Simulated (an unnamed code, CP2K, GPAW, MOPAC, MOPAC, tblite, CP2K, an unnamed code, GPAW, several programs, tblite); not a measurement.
# What cheap methods get right for GaAgS2

Aim: run GaAgS2 through methods of unlike cost and see what each gets.

Program: MOPAC, tblite, CP2K, the unnamed code, GPAW (versions at each run). Level of theory: no spin polarisation, static lattice; gaps from single points on the cell relaxed beforehand with r²SCAN. These are calculated values, not measurements.

## 1. The system as given

It takes space group I-42d (No. 122, tetragonal). The conventional cell has a = 5.756 Å, b = 5.756 Å, c = 10.393 Å, α = 90.00°, β = 90.00°, γ = 90.00°. Ga (site symmetry -4) is surrounded by 4 S at 2.29 Å. Ag (site symmetry -4) has 4 S at 2.56 Å in its first shell of neighbours. S (site symmetry 2) has 2 Ga at 2.29 Å and 2 Ag at 2.56 Å in its first shell of neighbours.

Coordinates:

```cif
data_structure
_symmetry_space_group_name_H-M 'I-42d'
_symmetry_Int_Tables_number 122
_cell_length_a 5.7558
_cell_length_b 5.7558
_cell_length_c 10.3928
_cell_angle_alpha 90.000
_cell_angle_beta 90.000
_cell_angle_gamma 90.000
_cell_volume 344.30
loop_
_atom_site_label
_atom_site_type_symbol
_atom_site_symmetry_multiplicity
_atom_site_Wyckoff_symbol
_atom_site_fract_x
_atom_site_fract_y
_atom_site_fract_z
_atom_site_occupancy
Ga1 Ga 4 b 0.50000 0.50000 0.00000 1
Ag1 Ag 4 a 0.00000 0.00000 0.00000 1
S1 S 8 d 0.28931 0.25000 0.12500 1
```

## 2. PM7 (semi-empirical, MOPAC 23.2.5)

The gap of PM6 and PM7 is a difference of Hartree-Fock-like orbital energies, with no screening; it often comes out too large, and it hangs on the parameters.

The input, run.mop:

```
PM7 1SCF GRADIENTS AUX(PRECISION=6) THREADS=1
crystal as a cluster of 2x2x1 conventional cells

Ga 0.000000 1 0.000000 1 5.196406 1
Ga 2.877884 1 0.000000 1 2.598203 1
Ag 0.000000 1 0.000000 1 0.000000 1
Ag 0.000000 1 2.877884 1 2.598203 1
S 1.665196 1 1.438942 1 1.299101 1
S 1.438942 1 4.090573 1 9.093710 1
S 1.212688 1 1.438942 1 6.495507 1
S 1.438942 1 10.298850 1 3.897304 1
Ga 5.755769 1 0.000000 1 5.196406 1
Ga 8.633653 1 0.000000 1 2.598203 1
Ag 5.755769 1 0.000000 1 0.000000 1
Ag 5.755769 1 2.877884 1 2.598203 1
S 7.420965 1 1.438942 1 1.299101 1
S 7.194711 1 4.090573 1 9.093710 1
S 6.968457 1 1.438942 1 6.495507 1
S 7.194711 1 10.298850 1 3.897304 1
Ga 0.000000 1 5.755769 1 5.196406 1
Ga 2.877884 1 5.755769 1 2.598203 1
Ag 0.000000 1 5.755769 1 0.000000 1
Ag 0.000000 1 8.633653 1 2.598203 1
S 1.665196 1 7.194711 1 1.299101 1
S 1.438942 1 9.846342 1 9.093710 1
S 1.212688 1 7.194711 1 6.495507 1
S 1.438942 1 4.543081 1 3.897304 1
Ga 2.877884 1 2.877884 1 0.000000 1
Ga 5.755769 1 2.877884 1 7.794608 1
Ag 2.877884 1 2.877884 1 5.196406 1
Ag 2.877884 1 5.755769 1 7.794608 1
S 4.543081 1 4.316827 1 6.495507 1
S 4.316827 1 6.968457 1 3.897304 1
S 4.090573 1 4.316827 1 1.299101 1
S 4.316827 1 1.665196 1 9.093710 1
Ga 5.755769 1 5.755769 1 5.196406 1
Ga 8.633653 1 5.755769 1 2.598203 1
Ag 5.755769 1 5.755769 1 0.000000 1
Ag 5.755769 1 8.633653 1 2.598203 1
S 7.420965 1 7.194711 1 1.299101 1
S 7.194711 1 9.846342 1 9.093710 1
S 6.968457 1 7.194711 1 6.495507 1
S 7.194711 1 4.543081 1 3.897304 1
Ga 8.633653 1 2.877884 1 0.000000 1
Ga 0.000000 1 2.877884 1 7.794608 1
Ag 8.633653 1 2.877884 1 5.196406 1
Ag 8.633653 1 5.755769 1 7.794608 1
S 10.298850 1 4.316827 1 6.495507 1
S 10.072596 1 6.968457 1 3.897304 1
S 9.846342 1 4.316827 1 1.299101 1
S 10.072596 1 1.665196 1 9.093710 1
Ga 2.877884 1 8.633653 1 0.000000 1
Ga 5.755769 1 8.633653 1 7.794608 1
Ag 2.877884 1 8.633653 1 5.196406 1
Ag 2.877884 1 11.511538 1 7.794608 1
S 4.543081 1 10.072596 1 6.495507 1
S 4.316827 1 1.212688 1 3.897304 1
S 4.090573 1 10.072596 1 1.299101 1
S 4.316827 1 7.420965 1 9.093710 1
Ga 8.633653 1 8.633653 1 0.000000 1
Ga 0.000000 1 8.633653 1 7.794608 1
Ag 8.633653 1 8.633653 1 5.196406 1
Ag 8.633653 1 11.511538 1 7.794608 1
S 10.298850 1 10.072596 1 6.495507 1
S 10.072596 1 1.212688 1 3.897304 1
S 9.846342 1 10.072596 1 1.299101 1
S 10.072596 1 7.420965 1 9.093710 1
Tv 11.511538 1 0.000000 1 0.000000 1
Tv 0.000000 1 11.511538 1 0.000000 1
Tv 0.000000 1 0.000000 1 10.392811 1
```

Run with:

```bash
$ mopac run.mop
```

Standard output, cut to the lines that bear on the results:

```text
[...]
           Empirical Formula: Ga16 Ag16 S32  =    64 atoms
[...]
     SCF FIELD WAS ACHIEVED
[...]
                                                       MOPAC v23.2.5 Linux
          FINAL HEAT OF FORMATION =        289.50230 KCAL/MOL =    1211.27762 KJ/MOL
          H.o.F. per unit cell    =         18.09389 KCAL, for 16 unit cells, unit cell = Ga1 Ag1 S2
          GRADIENT NORM           =        550.42155          =       68.80269 PER ATOM
          IONIZATION POTENTIAL    =          7.170096 EV
          HOMO LUMO ENERGIES (EV) =         -7.170 -3.534
          NO. OF FILLED LEVELS    =        208
          MOLECULAR WEIGHT        =       3867.5680         POINT GROUP:  C1
          VOLUME OF UNIT CELL     =       1377.209 CUBIC ANGSTROMS
          DENSITY                 =          4.663 GRAMS/CC
                              A   =         11.512 ANGSTROMS
                              B   =         11.512 ANGSTROMS
                              C   =         10.393 ANGSTROMS
[...]
                             CARTESIAN COORDINATES
   1   Ga        0.000000000     0.000000000     5.196406000
   2   Ga        2.877884000     0.000000000     2.598203000
   3   Ag        0.000000000     0.000000000     0.000000000
   4   Ag        0.000000000     2.877884000     2.598203000
   5    S        1.665196000     1.438942000     1.299101000
   6    S        1.438942000     4.090573000     9.093710000
   7    S        1.212688000     1.438942000     6.495507000
   8    S        1.438942000    10.298850000     3.897304000
   9   Ga        5.755769000     0.000000000     5.196406000
  10   Ga        8.633653000     0.000000000     2.598203000
  11   Ag        5.755769000     0.000000000     0.000000000
  12   Ag        5.755769000     2.877884000     2.598203000
  13    S        7.420965000     1.438942000     1.299101000
[...]
              NET ATOMIC CHARGES AND DIPOLE CONTRIBUTIONS
  ATOM NO.   TYPE          CHARGE      No. of ELECS.   s-Pop       p-Pop       d-Pop
    1         Ga           0.616467        2.3835     1.14192     1.24161
    2         Ga           0.616436        2.3836     1.14195     1.24162
    3         Ag           0.393536       10.6065     0.57365     0.06287     9.96995
    4         Ag           0.393611       10.6064     0.57362     0.06286     9.96991
    5          S          -0.505176        6.5052     1.83715     4.36516     0.30286
    6          S          -0.504929        6.5049     1.83713     4.36500     0.30279
    7          S          -0.504910        6.5049     1.83711     4.36499     0.30281
    8          S          -0.504985        6.5050     1.83711     4.36504     0.30284
    9         Ga           0.616286        2.3837     1.14193     1.24179
   10         Ga           0.616536        2.3835     1.14194     1.24153
   11         Ag           0.393617       10.6064     0.57367     0.06285     9.96986
   12         Ag           0.393707       10.6063     0.57360     0.06284     9.96985
[...]
 * JOB ENDED NORMALLY *
[...]
```

Hardware: 1 thread of Arm Neoverse V2, shared host.

Gap 3.64 eV. The 64 atoms of the cluster fold only a few k-points onto the zone centre, so gap and energy may not be converged in the cluster's size.

## 3. GFN1-xTB (tight binding, tblite 0.8.0)

The input, run.py:

```python
import json
from ase import Atoms
from ase.build import make_supercell
from ase.units import Bohr, GPa, Hartree
from tblite.interface import Calculator

atoms = Atoms(['Ga', 'Ga', 'Ag', 'Ag', 'S', 'S', 'S', 'S'],
              cell=[[-2.87788448, 2.87788448, 5.19640558], [2.87788448, -2.87788448, 5.19640558], [2.87788448, 2.87788448, -5.19640558]],
              scaled_positions=[[0.5, 0.5, 0.0], [0.25, 0.75, 0.5], [0.0, 0.0, 0.0], [0.75, 0.25, 0.5], [0.375, 0.414309084, 0.539309084], [0.585690916, 0.125, 0.960690916], [0.875, 0.835690916, 0.460690916], [0.164309084, 0.625, 0.039309084]],
              pbc=True)
cluster = make_supercell(atoms, [[0, 2, 2], [2, 0, 2], [1, 1, 0]])
calc = Calculator('GFN1-xTB', cluster.numbers, cluster.positions / Bohr, lattice=cluster.cell[:] / Bohr, periodic=cluster.pbc)
calc.set('temperature', 0.02 / Hartree)
calc.set('max-iter', 150)
res = calc.singlepoint()
levels = res.get('orbital-energies') * Hartree
nv = round(res.get('orbital-occupations').sum() / 2)
cells = len(cluster) // len(atoms)
out = {'energy_per_cell': res.get('energy') * Hartree / cells, 'homo': levels[nv - 1], 'lumo': levels[nv],
       'stress': (-res.get('virial') * Hartree / cluster.get_volume() / GPa).tolist(), 'charges': res.get('charges')[:len(atoms)].tolist(), 'electrons': 2 * nv / cells}
json.dump(out, open('results.json', 'w'))
for key, value in out.items():
    print(key, value)
```

Run with:

```bash
$ python run.py
```

Standard output:

```text
------------------------------------------------------------
  cycle        total energy    energy error   density error
------------------------------------------------------------
      1     -202.5192898355  -2.0239160E+02   7.8510588E-01
      2     -204.5235129665  -2.0042231E+00   4.0700660E-01
      3     -204.4729249005   5.0588066E-02   2.3320408E-01
      4     -204.6307512604  -1.5782636E-01   7.1430721E-02
      5     -204.8237320096  -1.9298075E-01   7.6559122E-03
      6     -204.8247756883  -1.0436786E-03   5.1245799E-03
      7     -204.8254179865  -6.4229825E-04   7.5172445E-04
      8     -204.8254415089  -2.3522409E-05   6.9682945E-05
      9     -204.8254415880  -7.9088949E-08   4.8870313E-05
     10     -204.8254416249  -3.6882682E-08   6.3473555E-06
------------------------------------------------------------

energy_per_cell -696.6980199583667
homo -10.179777526924397
lumo -9.220596863031176
stress [[0.5794910853797024, -9.245100203849526e-07, -1.3391398740484124e-06], [-9.245100203501738e-07, 0.5794913859604377, -1.4481110416697504e-07], [-1.3391398741403953e-06, -1.4481110433324827e-07, 1.511385985009029]]
charges [0.2397116652789371, 0.23970938258108354, 0.20572349900931175, 0.20572392983779142, -0.22272014036739582, -0.22272121721333782, -0.2227219334287333, -0.2227186882535995]
electrons 52.0
```

Gap 0.96 eV; pressure 0.9 GPa. The 64 atoms of the cluster fold only a few k-points onto the zone centre, so gap and energy may not be converged in the cluster's size.

Further single points at scaled volumes (the reference cell, shape and fractional coordinates held; logs not shown):

```csv
volume (Å³/atom),"energy (meV/atom, from the lowest)"
18.94,116.3
20.23,29.5
21.52,0.0
22.81,10.6
24.10,49.8
```

A third-order Birch-Murnaghan fit gives V₀ = 21.76 Å³ an atom and B₀ = 78 GPa, with shape and fractional coordinates held.

## 4. PBE/SZV (small basis, CP2K 2026.2)

A small atomic basis brings errors of its own in gap and pressure, and the grid adds noise to the pressure.

The input, run.inp:

```
&GLOBAL
 PROJECT run
 RUN_TYPE ENERGY_FORCE
 PRINT_LEVEL LOW
&END GLOBAL
&FORCE_EVAL
 METHOD QS
 STRESS_TENSOR ANALYTICAL
 &DFT
  BASIS_SET_FILE_NAME BASIS_MOLOPT
  POTENTIAL_FILE_NAME GTH_POTENTIALS
  &QS
   EXTRAPOLATION USE_GUESS
  &END QS
  &MGRID
   CUTOFF 500
   REL_CUTOFF 50
  &END MGRID
  &XC
   &XC_FUNCTIONAL PBE
   &END XC_FUNCTIONAL
  &END XC
  &KPOINTS
   SCHEME MONKHORST-PACK 5 5 5
   SYMMETRY F
   FULL_GRID F
  &END KPOINTS
  &SCF
   ADDED_MOS 14
   EPS_SCF 1e-6
   MAX_SCF 80
   &DIAGONALIZATION
   &END DIAGONALIZATION
   &MIXING
    METHOD BROYDEN_MIXING
    ALPHA 0.3
   &END MIXING
   &SMEAR
    METHOD FERMI_DIRAC
    ELECTRONIC_TEMPERATURE [K] 232
   &END SMEAR
   &PRINT
    &ITERATION_INFO
    &END ITERATION_INFO
   &END PRINT
  &END SCF
  &PRINT
   &BAND_STRUCTURE
    FILE_NAME bands.bs
    ADDED_MOS 6
    &KPOINT_SET
     UNITS B_VECTOR
     SPECIAL_POINT 0.00000000 0.00000000 0.00000000
     NPOINTS 0
    &END KPOINT_SET
    &KPOINT_SET
     UNITS B_VECTOR
     SPECIAL_POINT 0.00000000 0.00000000 0.50000000
     NPOINTS 0
    &END KPOINT_SET
    &KPOINT_SET
     UNITS B_VECTOR
     SPECIAL_POINT 0.25000000 0.25000000 0.25000000
     NPOINTS 0
    &END KPOINT_SET
    &KPOINT_SET
     UNITS B_VECTOR
     SPECIAL_POINT 0.00000000 0.50000000 0.00000000
     NPOINTS 0
    &END KPOINT_SET
    &KPOINT_SET
     UNITS B_VECTOR
     SPECIAL_POINT 0.50000000 0.50000000 -0.50000000
     NPOINTS 0
    &END KPOINT_SET
    &KPOINT_SET
     UNITS B_VECTOR
     SPECIAL_POINT 0.32667974 0.67332026 -0.32667974
     NPOINTS 0
    &END KPOINT_SET
    &KPOINT_SET
     UNITS B_VECTOR
     SPECIAL_POINT -0.32667974 0.32667974 0.32667974
     NPOINTS 0
    &END KPOINT_SET
    &KPOINT_SET
     UNITS B_VECTOR
     SPECIAL_POINT -0.15335948 0.15335948 0.50000000
     NPOINTS 0
    &END KPOINT_SET
    &KPOINT_SET
     UNITS B_VECTOR
     SPECIAL_POINT 0.50000000 0.50000000 -0.15335948
     NPOINTS 0
    &END KPOINT_SET
    &KPOINT_SET
     UNITS B_VECTOR
     SPECIAL_POINT 0.25000000 0.00000000 0.00000000
     NPOINTS 0
    &END KPOINT_SET
    &KPOINT_SET
     UNITS B_VECTOR
     SPECIAL_POINT 0.00000000 0.25000000 0.00000000
     NPOINTS 0
    &END KPOINT_SET
    &KPOINT_SET
     UNITS B_VECTOR
     SPECIAL_POINT 0.00000000 0.00000000 0.25000000
     NPOINTS 0
    &END KPOINT_SET
    &KPOINT_SET
     UNITS B_VECTOR
     SPECIAL_POINT 0.25000000 0.25000000 0.00000000
     NPOINTS 0
    &END KPOINT_SET
    &KPOINT_SET
     UNITS B_VECTOR
     SPECIAL_POINT 0.25000000 0.00000000 0.25000000
     NPOINTS 0
    &END KPOINT_SET
    &KPOINT_SET
     UNITS B_VECTOR
     SPECIAL_POINT 0.00000000 0.25000000 0.25000000
     NPOINTS 0
    &END KPOINT_SET
   &END BAND_STRUCTURE
  &END PRINT
 &END DFT
 &SUBSYS
  &CELL
   A 6.60053551 0.00000000 0.00000000
   B 1.58141605 6.40829090 0.00000000
   C -4.09097578 -3.20414545 4.06994326
  &END CELL
  &COORD
   SCALED
   Ga 0.50000000 0.50000000 0.00000000
   Ga 0.25000000 0.75000000 0.50000000
   Ag 0.00000000 0.00000000 0.00000000
   Ag 0.75000000 0.25000000 0.50000000
   S 0.37500000 0.41430908 0.53930908
   S 0.58569092 0.12500000 0.96069092
   S 0.87500000 0.83569092 0.46069092
   S 0.16430908 0.62500000 0.03930908
  &END COORD
  &KIND Ga
   BASIS_SET SZV-MOLOPT-SR-GTH
   POTENTIAL GTH-PBE
  &END KIND
  &KIND Ag
   BASIS_SET SZV-MOLOPT-SR-GTH
   POTENTIAL GTH-PBE
  &END KIND
  &KIND S
   BASIS_SET SZV-MOLOPT-SR-GTH
   POTENTIAL GTH-PBE
  &END KIND
 &END SUBSYS
 &PRINT
  &STRESS_TENSOR
  &END STRESS_TENSOR
  &FORCES
  &END FORCES
 &END PRINT
&END FORCE_EVAL
```

Run with:

```bash
$ cp2k.psmp -i run.inp
```

Standard output, cut to the lines that bear on the results:

```text
[...]
 CP2K| version string:                                       CP2K version 2026.2
[...]
                             - Atoms:                                          8
[...]
                             - Spherical basis functions:                     52
[...]
 Number of electrons:                                                         72
[...]
     1 NoMix/Diag. 0.30E+00     0.75189783      -263.2608554372 -2.63E+02
[...]
    13 Broy./Diag. 0.30E+00     0.00000013      -263.9017376421 -3.00E-06
  *** SCF run converged in    13 steps ***
[...]
  Overlap energy of the core charge distribution:               0.00000000408927
  Self energy of the core charge distribution:               -411.07261099881288
  Core Hamiltonian energy:                                    123.34283655208606
  Hartree energy:                                              65.33547586873074
  Exchange-correlation energy:                                -41.50743906747574
  Electronic entropic energy:                                  -0.00000000075387
  Fermi energy:                                                 0.20246338826636
  Total energy:                                              -263.90173764213642
  Total energy (extrapolated to T->0):                       -263.90173764175950
[...]
 ENERGY| Total FORCE_EVAL ( QS ) energy [hartree]           -263.901737942069929
 FORCES| Atomic forces [hartree/bohr]
 FORCES|   Atom     x               y               z               |f|
 FORCES|      1 -3.33524342E-05 -2.96186210E-05 -6.70730273E-05   8.05508446E-05
 FORCES|      2 -3.78133836E-05 -2.41777578E-05 -6.69667138E-05   8.06161070E-05
 FORCES|      3  6.35702265E-07 -2.37596673E-06 -1.53103052E-06   2.89713474E-06
 FORCES|      4 -2.65374038E-06  1.51452886E-06 -3.52393701E-06   4.66414705E-06
 FORCES|      5  4.47338512E-03 -5.71437599E-03 -7.27224974E-03   1.02737960E-02
 FORCES|      6  4.47906732E-03 -5.71404999E-03  7.24047867E-03   1.02536307E-02
 FORCES|      7 -4.47323437E-03  5.71836535E-03  7.24299354E-03   1.02552661E-02
 FORCES|      8 -4.47566746E-03  5.71268105E-03 -7.27440281E-03   1.02753715E-02
 FORCES| Sum    -6.96332436E-05 -5.20374010E-05 -2.02275064E-04
 FORCES| Total atomic force                                       2.20163305E-04
[...]
```

Run time: 14 s. Hardware: 2 threads of Arm Neoverse V2, shared host; peak memory 0.56 GiB.

Gap 0.52 eV; pressure 3.2 GPa.

Further single points at scaled volumes (the reference cell, shape and fractional coordinates held; logs not shown):

```csv
volume (Å³/atom),"energy (meV/atom, from the lowest)"
18.94,169.7
20.23,54.8
21.52,3.5
22.81,0.0
24.10,29.5
```

A third-order Birch-Murnaghan fit gives V₀ = 22.28 Å³ an atom and B₀ = 82 GPa, with shape and fractional coordinates held.

[end of part 1 of 2]
